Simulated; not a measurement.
A run of the program is set up as follows.

Contents of input.yaml:

```yaml
crystal:
  lattice:
    - [0.0, 3.08, 3.08]
    - [3.08, 0.0, 3.08]
    - [3.08, 3.08, 0.0]
  atoms:
    - { symbol: Te, position: [0.5, 0.5, 0.5] }
    - { symbol: In, position: [0.0, 0.0, 0.0] }
kpoints:
  mp_grid: { grid: [8, 8, 8] }
scf:
  occupations: { method: gaussian, width: 0.018 }
hamiltonian:
  xc: pbe
  pseudopotentials: { kind: all_electron, lapw: { basis_error: 0.001 } }
output:
  forces: true
  stress: true
  eigenvalues: true
```

Potentials or basis: all-electron LAPW, scalar-relativistic.

Launch:

```console
$ dft run input.yaml --threads 1 --pin off --max-ram 3072MiB --backend cpu --events-out ev --progress --plain --runs-dir out
```

**Question.** Estimate the pressure.

**Answer.** 3.0 GPa.

**Question.** Estimate the band gap on the k mesh.

**Answer.** None (metal or under the smearing width).

Spin-orbit coupling is left out, which matters for the levels of Te.

The PBE single point behind this (2 atoms in its input) took 9.4 s on one thread of Arm Neoverse V1, with a peak memory of 0.31 GiB. The host was shared, so the time is rough. The program was a development build.
